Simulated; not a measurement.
# CuPt: the effect of functional

The system is CuPt.

```
CELL_PARAMETERS angstrom
1.37132 0.79173 4.27256
-1.37132 0.79173 4.27256
0.00000 -1.58346 4.27256
ATOMIC_POSITIONS crystal
Pt 0.50000 0.50000 0.50000
Cu 0.00000 0.00000 0.00000
```

The cell comes from a database or a generator and needn't be the stable form of this composition.

The cell isn't the ideal one: volume scaled by 1.02.

Alike in all runs:

| Quantity | Value |
| --- | --- |
| Program | unnamed code |
| Task | single point |
| Potentials or basis | all-electron LAPW, scalar-relativistic |
| Cutoff | 283 eV (chosen from the basis error) |
| Basis error allowed | 0.001 eV/atom |
| k mesh | 11 × 11 × 11 |
| Occupations | fermi-dirac, width 0.05 eV |
| Spin | no spin polarisation |

Problem. One run gave: pressure -13.3 GPa. Which functional did it use?
A. PBEsol
B. LDA
C. r2SCAN

Solution. B.

```csv
functional,pressure (GPa)
LDA,-13.3
PBEsol,-7.8
r2SCAN,-4.4
```

Run times: 3 timed runs behind this (inputs of 2 atoms) needed 57 s to 1.8 min of wall time each, on one thread of Arm Neoverse N1 or Arm Neoverse V1. The hosts were shared, and the program was a development build.
